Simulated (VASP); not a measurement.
# BaZrS3 (BaZrS3 (Pnma)) (Pnma) in VASP: single point with PBEsol

Aim: the single point of BaZrS3 (BaZrS3 (Pnma)) with PBEsol.

All numbers are computed with VASP 6.6.1; they aren't measurements. Logs are shortened: lines on timing, memory, paths and dates and some standing lists are left out, and cuts for length are marked.

## (1) The cell of the first run

Symmetry: Pnma, No. 62, orthorhombic system. Conventional cell: a = 7.076 Å, b = 9.909 Å, c = 6.921 Å, α = 90.00°, β = 90.00°, γ = 90.00°. Ba (site symmetry m) has 10 S at 3.12 to 4.00 Å and 2 Zr at 4.01 Å within 4.1 Å. Zr (site symmetry -1) has 6 S at 2.52 to 2.54 Å within 3.3 Å. S (site symmetry m) has 2 Zr at 2.52 Å and 2 Ba at 3.12 to 3.16 Å within 3.3 Å. Within 3.3 Å of S (site symmetry 1) lie 2 Zr at 2.53 to 2.54 Å and 1 Ba at 3.14 Å.

## (2) Single point, PBEsol

Input file INCAR:

```
SYSTEM = BaZrS3
PREC     = Accurate       ! precision mode
ENCUT    = 500            ! plane-wave cutoff, eV
EDIFF    = 1E-6           ! SCF threshold, eV
ISMEAR   = -1             ! smearing method
SIGMA    = 0.01           ! smearing width, eV
LREAL    = .False.        ! projectors in reciprocal space
LASPH    = .True.         ! aspherical terms in the spheres
NELM     = 120            ! most SCF steps
ALGO     = Normal         ! electronic algorithm
ISIF     = 2              ! what is computed and relaxed
LWAVE    = .False.        ! write WAVECAR
LCHARG   = .True.         ! write CHGCAR
GGA      = PS             ! functional
LELF     = .True.         ! ELF
LVHAR    = .True.       
NBANDS   = 96             ! bands
GGA_COMPAT= .False.
```

Input file KPOINTS:

```
regular mesh
0
Gamma
  4 3 4
  0 0 0
```

Input file POSCAR:

```
BaZrS3
1.0
    7.0756935614      0.0000000000      0.0000000000
    0.0000000000      9.9092342086      0.0000000000
    0.0000000000      0.0000000000      6.9213098548
Ba Zr S
4 4 12
Direct
    0.0546443710      0.2500000000      0.0122799773
    0.4453556290      0.7500000000      0.5122799773
    0.5546443710      0.2500000000      0.4877200227
    0.9453556290      0.7500000000      0.9877200227
    0.0000000000      0.0000000000      0.5000000000
    0.5000000000      0.0000000000      0.0000000000
    0.5000000000      0.5000000000      0.0000000000
    0.0000000000      0.5000000000      0.5000000000
    0.9944010915      0.2500000000      0.5653789863
    0.5055989085      0.7500000000      0.0653789863
    0.4944010915      0.2500000000      0.9346210137
    0.0055989085      0.7500000000      0.4346210137
    0.2079583732      0.9655702813      0.7925564303
    0.2920416268      0.0344297187      0.2925564303
    0.7079583732      0.5344297187      0.7074435697
    0.7920416268      0.4655702813      0.2074435697
    0.7920416268      0.0344297187      0.2074435697
    0.7079583732      0.9655702813      0.7074435697
    0.2920416268      0.4655702813      0.2925564303
    0.2079583732      0.5344297187      0.7925564303
```

Potentials or basis: VASP PAW PBE potentials, release 64 (Ba_sv, Zr_sv, S).

Command:

```console
$ cat potpaw_PBE.64/Ba_sv/POTCAR potpaw_PBE.64/Zr_sv/POTCAR potpaw_PBE.64/S/POTCAR > POTCAR
$ mpirun -np 1 vasp_std > vasp.out
```

OUTCAR:

```text
SYSTEM = BaZrS3
   PREC = Accurate
   ENCUT = 500
   EDIFF = 1E-6
   ISMEAR = -1
   LREAL = .False.
   LASPH = .True.
   NELM = 120
   ISIF = 2
   GGA = PS

 ion  position               nearest neighbor table
   1  0.055  0.250  0.012-   9 3.12  16 3.14  17 3.14  11 3.16  14 3.34  19 3.34  13 3.38  20 3.38
                             6 4.01   7 4.01   5 4.20   8 4.20
   2  0.445  0.750  0.512-  10 3.12  15 3.14  18 3.14  12 3.16  13 3.34  20 3.34  19 3.38  14 3.38
                             5 4.01   8 4.01   7 4.20   6 4.20
   3  0.555  0.250  0.488-  11 3.12  14 3.14  19 3.14   9 3.16  17 3.34  16 3.34  18 3.38  15 3.38
                             5 4.01   8 4.01   7 4.20   6 4.20
   4  0.945  0.750  0.988-  12 3.12  13 3.14  20 3.14  10 3.16  18 3.34  15 3.34  16 3.38  17 3.38
                             6 4.01   7 4.01   5 4.20   8 4.20
   5  0.000  0.000  0.500-   9 2.52  12 2.52  13 2.53  17 2.53  14 2.54  18 2.54   2 4.01   3 4.01
                             1 4.20   4 4.20
   6  0.500  0.000  0.000-  10 2.52  11 2.52  14 2.53  18 2.53  17 2.54  13 2.54   1 4.01   4 4.01
                             3 4.20   2 4.20
   7  0.500  0.500  0.000-  10 2.52  11 2.52  15 2.53  19 2.53  16 2.54  20 2.54   1 4.01   4 4.01
                             3 4.20   2 4.20
   8  0.000  0.500  0.500-   9 2.52  12 2.52  16 2.53  20 2.53  19 2.54  15 2.54   2 4.01   3 4.01
                             1 4.20   4 4.20
   9  0.994  0.250  0.565-   5 2.52   8 2.52   1 3.12   3 3.16
  10  0.506  0.750  0.065-   6 2.52   7 2.52   2 3.12   4 3.16
  11  0.494  0.250  0.935-   6 2.52   7 2.52   3 3.12   1 3.16
  12  0.006  0.750  0.435-   5 2.52   8 2.52   4 3.12   2 3.16
  13  0.208  0.966  0.793-   5 2.53   6 2.54   4 3.14   2 3.34   1 3.38
  14  0.292  0.034  0.293-   6 2.53   5 2.54   3 3.14   1 3.34   2 3.38
  15  0.708  0.534  0.707-   7 2.53   8 2.54   2 3.14   4 3.34   3 3.38
  16  0.792  0.466  0.207-   8 2.53   7 2.54   1 3.14   3 3.34   4 3.38
  17  0.792  0.034  0.207-   5 2.53   6 2.54   1 3.14   3 3.34   4 3.38
  18  0.708  0.966  0.707-   6 2.53   5 2.54   2 3.14   4 3.34   3 3.38
  19  0.292  0.466  0.293-   7 2.53   8 2.54   3 3.14   1 3.34   2 3.38
  20  0.208  0.534  0.793-   8 2.53   7 2.54   4 3.14   2 3.34   1 3.38

  LATTYP: Found a simple orthorhombic cell.
 ALAT       =     6.9213098548
 B/A-ratio  =     1.0223055621
 C/A-ratio  =     1.4316992616

  Lattice vectors:

 A1 = (   0.0000000000,   0.0000000000,   6.9213098548)
 A2 = (   7.0756935614,   0.0000000000,   0.0000000000)
 A3 = (   0.0000000000,   9.9092342086,   0.0000000000)

Analysis of symmetry for initial positions (statically):
=====================================================================
 Subroutine PRICEL returns:
 Original cell was already a primitive cell.

 Routine SETGRP: Setting up the symmetry group for a
 simple orthorhombic supercell.

 Subroutine GETGRP returns: Found  8 space group operations
 (whereof  2 operations were pure point group operations)
 out of a pool of  8 trial point group operations.

The static configuration has the point symmetry S_2 .
 The point group associated with its full space group is D_2h.

Analysis of symmetry for dynamics (positions and initial velocities):
=====================================================================
 Subroutine PRICEL returns:
 Original cell was already a primitive cell.

 Routine SETGRP: Setting up the symmetry group for a
 simple orthorhombic supercell.

 Subroutine GETGRP returns: Found  8 space group operations
 (whereof  2 operations were pure point group operations)
 out of a pool of  8 trial point group operations.

The dynamic configuration has the point symmetry S_2 .
 The point group associated with its full space group is D_2h.

 Subroutine INISYM returns: Found  8 space group operations
 (whereof  2 operations are pure point group operations),
 and found     1 'primitive' translations

----------------------------------------------------------------------------------------

                                     Primitive cell

  volume of cell :     485.2856

  direct lattice vectors                    reciprocal lattice vectors
     7.075693561  0.000000000  0.000000000     0.141328902  0.000000000  0.000000000
     0.000000000  9.909234209  0.000000000     0.000000000  0.100915972  0.000000000
     0.000000000  0.000000000  6.921309855     0.000000000  0.000000000  0.144481322

  length of vectors
     7.075693561  9.909234209  6.921309855     0.141328902  0.100915972  0.144481322

  position of ions in fractional coordinates (direct lattice)
     0.054644371  0.250000000  0.012279977
     0.445355629  0.750000000  0.512279977
     0.554644371  0.250000000  0.487720023
     0.945355629  0.750000000  0.987720023
     0.000000000  0.000000000  0.500000000
     0.500000000  0.000000000  0.000000000
[... 12 lines left out ...]
     0.292041627  0.465570281  0.292556430
     0.207958373  0.534429719  0.792556430

  ion indices of the primitive-cell ions
   primitive index   ion index
                 1           1
                 2           2
                 3           3
                 4           4
                 5           5
                 6           6
[... 12 lines left out ...]
                19          19
                20          20

----------------------------------------------------------------------------------------

 KPOINTS: regular mesh

Automatic generation of k-mesh.
 Grid dimensions read from file:
 generate k-points for:    4    3    4

 Generating k-lattice:

  Cartesian coordinates                     Fractional coordinates (reciprocal lattice)
     0.035332225  0.000000000  0.000000000     0.250000000  0.000000000  0.000000000
     0.000000000  0.033638657  0.000000000     0.000000000  0.333333333  0.000000000
     0.000000000  0.000000000  0.036120331     0.000000000  0.000000000  0.250000000

  Length of vectors
     0.035332225  0.033638657  0.036120331

  Shift w.r.t. Gamma in fractional coordinates (k-lattice)
     0.000000000  0.000000000  0.000000000

 Subroutine IBZKPT returns following result:
 ===========================================

 Found     18 irreducible k-points:

 Following reciprocal coordinates:
            Coordinates               Weight
  0.000000  0.000000  0.000000      1.000000
  0.250000  0.000000  0.000000      2.000000
  0.500000  0.000000  0.000000      1.000000
  0.000000  0.333333  0.000000      2.000000
  0.250000  0.333333  0.000000      4.000000
  0.500000  0.333333  0.000000      2.000000
[... 10 lines left out ...]
  0.250000  0.333333  0.500000      4.000000
  0.500000  0.333333  0.500000      2.000000
   k-points           NKPTS =     18   k-points in BZ     NKDIM =     18   number of bands    NBANDS=     96
   number of dos      NEDOS =    301   number of ions     NIONS =     20
   total plane-waves  NPLWV = 194400
   dimension x,y,z NGX =    54 NGY =   72 NGZ =   50
   dimension x,y,z NGXF=   108 NGYF=  144 NGZF=  100
   ions per type =               4   4  12
   NGX,Y,Z   is equivalent  to a cutoff of  12.69, 12.08, 12.01 a.u.
   NGXF,Y,Z  is equivalent  to a cutoff of  25.37, 24.16, 24.02 a.u.
 SYSTEM =  BaZrS3
   PREC   = accura    normal or accurate (medium, high low for compatibility)
   ISTART =      0    job   : 0-new  1-cont  2-samecut
   ICHARG =      2    charge: 1-file 2-atom 10-const
   ISPIN  =      1    spin polarized calculation?
   LNONCOLLINEAR =      F non collinear calculations
   LSORBIT =      F    spin-orbit coupling
   LASPH  =      T    aspherical Exc in radial PAW
   ENCUT  =  500.0 eV  36.75 Ry    6.06 a.u.  12.90 18.07 12.62*2*pi/ulx,y,z
   NELM   =    120;   NELMIN=  2; NELMDL= -5     # of ELM steps
   EDIFF  = 0.1E-05   stopping-criterion for ELM
   LREAL  =      F    real-space projection
   EDIFFG = 0.1E-04   stopping-criterion for IOM
   NSW    =      0    number of steps for IOM
   IBRION =     -1    ionic relax: 0-MD 1-quasi-New 2-CG
   NFREE  =      0    steps in history (QN), initial steepest desc. (CG)
   ISIF   =      2    stress and relaxation
   ISYM   =      2    0-nonsym 1-usesym 2-fastsym
   POTIM  = 0.5000    time-step for ionic-motion
   TEBEG  =    0.0;   TEEND  =   0.0 temperature during run
   PSTRESS=    0.0 pullay stress
   NELECT =     160.0000    total number of electrons
   NUPDOWN=      -1.0000    fix difference up-down
   EMIN   =  10.00;   EMAX   =-10.00  energy-range for DOS
   EFERMI =   0.00;   METHOD = LEGACY
   ISMEAR =    -1;   SIGMA  =   0.01  broadening in eV -4-tet -1-fermi 0-gaus
   EFERMI_NEDOS =   21; number of points for ismear=-14 and -15
   IALGO  =     38    algorithm
   IMIX   =      4    mixing-type and parameters
     AMIX     =   0.40;   BMIX     =  1.00
     AMIX_MAG =   1.60;   BMIX_MAG =  1.00
  volume/ion in A,a.u.               =      24.26       163.74
  Fermi-wavevector in a.u.,A,eV,Ry     =   1.130965  2.137213 17.402954  1.279081
  Thomas-Fermi vector in A             =   2.267662
   LORBIT       =      0    0 simple, 1 ext, 2 COOP (PROOUT), +10 PAW based schemes
   GGA     = PS    functional components
   LHFCALC =     F    Hartree Fock is set to
   AEXX    =    0.0000 exact exchange contribution
   IVDW    =     0    specifies the selected vdW correction
   LEPSILON=     F    determine dielectric tensor
   LRPA    =     F    only Hartree local field effects (RPA)
 non-spin polarized calculation
  energy-cutoff  :      500.00
  volume of cell :      485.29
 maximum number of plane-waves:     12352
 NGX is ok and might be reduce to    54
   NGX = 25   NGY = 37   NGZ = 25

 number of electron     159.9999990 magnetization

 Free energy of the ion-electron system (eV)
  ---------------------------------------------------
  ext. energy  EPLUGINS =         0.00000000
  ---------------------------------------------------
  free energy    TOTEN  =      -134.92265126 eV

  energy without entropy =     -134.92265126  energy(sigma->0) =     -134.92265126

 E-fermi :   4.1084     XC(G=0):  -9.8121

 val. band max:        3.8971254338   @ k =   0.0000   0.0000   0.0000
 cond. band min:       4.8210075163   @ k =   0.0000   0.0000   0.0000
 fundamental gap:      0.9238820824
 Fermi energy:         4.1083616750

 k-point     1 :       0.0000    0.0000    0.0000
  band No.  band energies     occupation
      1     -44.7668      2.00000
      2     -44.7666      2.00000
      3     -44.7663      2.00000
      4     -44.7660      2.00000
      5     -22.8832      2.00000
      6     -22.8786      2.00000
[... 84 lines left out ...]
     91       7.2674      0.00000
     92       7.5986      0.00000

 k-point     2 :       0.2500    0.0000    0.0000
  band No.  band energies     occupation
      1     -44.7668      2.00000
      2     -44.7665      2.00000
      3     -44.7664      2.00000
      4     -44.7661      2.00000
      5     -22.8823      2.00000
      6     -22.8791      2.00000
[... 1509 lines left out ...]
     91       6.9165      0.00000
     92       6.9165      0.00000

 k-point    18 :       0.5000    0.3333    0.5000
  band No.  band energies     occupation
      1     -44.7665      2.00000
      2     -44.7665      2.00000
      3     -44.7664      2.00000
      4     -44.7664      2.00000
      5     -22.8750      2.00000
      6     -22.8750      2.00000
[... 84 lines left out ...]
     91       7.1123      0.00000
     92       7.1123      0.00000
 [bands above 92 left out]

------------------------ aborting loop because EDIFF is reached ----------------------------------------

  FORCE on cell =-STRESS in cart. coord.  units (eV):
  Direction    XX          YY          ZZ          XY          YZ          ZX
  --------------------------------------------------------------------------------------
  -------------------------------------------------------------------------------------
  Total        1.4423638      1.4822686      1.4129980      0.0000000      0.0000000      0.0000000
  in kB        4.7619847      4.8937309      4.6650329      0.0000000      0.0000000      0.0000000
  external PRESSURE =       4.7735829 kB  Pullay stress =       0.0000000 kB

 VOLUME and BASIS-vectors are now :
 -----------------------------------------------------------------------------
  energy-cutoff  :      500.00
  volume of cell :      485.29
      direct lattice vectors                 reciprocal lattice vectors
     7.075693561  0.000000000  0.000000000     0.141328902  0.000000000  0.000000000
     0.000000000  9.909234209  0.000000000     0.000000000  0.100915972  0.000000000
     0.000000000  0.000000000  6.921309855     0.000000000  0.000000000  0.144481322

 POSITION                                       TOTAL-FORCE (eV/Angst)
 -----------------------------------------------------------------------------------
      0.38665      2.47731      0.08499        -0.017630      0.000000      0.005507
      3.15120      7.43193      3.54565         0.017630      0.000000      0.005507
      3.92449      2.47731      3.37566        -0.017630      0.000000     -0.005507
      6.68905      7.43193      6.83632         0.017630      0.000000     -0.005507
      0.00000      0.00000      3.46065         0.000000      0.000000      0.000000
      3.53785      0.00000      0.00000         0.000000      0.000000      0.000000
[... 12 lines left out ...]
      2.06640      4.61344      2.02487        -0.021366      0.023087     -0.011401
      1.47145      5.29579      5.48553         0.021366     -0.023087     -0.011401
 -----------------------------------------------------------------------------------
    total drift:                                0.000000     -0.000000     -0.000000

  FREE ENERGIE OF THE ION-ELECTRON SYSTEM (eV)
  ---------------------------------------------------
  free  energy   TOTEN  =      -134.9226512569 eV

  energy  without entropy=     -134.9226512569  energy(sigma->0) =     -134.92265126
```

It took 9.9 min on 1 thread of Intel Xeon 6975P-C (Granite Rapids), shared host; peak memory 0.82 GiB.

Results:

```yaml
Free_energy: -134.9227 eV
Pressure: 0.5 GPa
Largest_force: 0.041 eV/Å
Band_gap_on_the_k_mesh: 0.92 eV, direct
```

Forces on the atoms (eV/Å):
```
Ba  -0.018  0.000  0.006
Ba   0.018  0.000  0.006
Ba  -0.018  0.000 -0.006
Ba   0.018  0.000 -0.006
Zr   0.000  0.000  0.000
Zr   0.000  0.000  0.000
Zr   0.000  0.000  0.000
Zr   0.000  0.000  0.000
S    0.031  0.000 -0.026
S   -0.031  0.000 -0.026
S    0.031  0.000  0.026
S   -0.031  0.000  0.026
S    0.021  0.023 -0.011
S   -0.021 -0.023 -0.011
S    0.021 -0.023  0.011
S   -0.021  0.023  0.011
S   -0.021 -0.023  0.011
S    0.021  0.023  0.011
S   -0.021  0.023 -0.011
S    0.021 -0.023 -0.011
```

Levels at points of the mesh, in eV from the valence-band top:
| k point | band 76 | band 77 | band 78 | band 79 | band 80 | band 81 | band 82 | band 83 | band 84 | band 85 |
| --- | --- | --- | --- | --- | --- | --- | --- | --- | --- | --- |
| (0.00, 0.00, 0.00) | -0.32 | -0.20 | -0.03 | -0.01 | 0.00 | 0.92 | 1.04 | 1.11 | 1.24 | 2.46 |
| (0.50, 0.00, 0.00) | -0.59 | -0.58 | -0.58 | -0.23 | -0.23 | 2.01 | 2.01 | 2.15 | 2.15 | 2.46 |
| (0.00, 0.00, 0.50) | -0.63 | -0.52 | -0.52 | -0.33 | -0.33 | 2.07 | 2.07 | 2.17 | 2.17 | 2.32 |
| (0.50, 0.00, 0.50) | -0.45 | -0.37 | -0.37 | -0.10 | -0.10 | 1.06 | 1.06 | 2.50 | 2.50 | 2.53 |

Caveat: the PAW data sets were made with another functional, which shifts forces and pressure a little; spin-orbit coupling is left out, which moves the levels of the heavy elements.
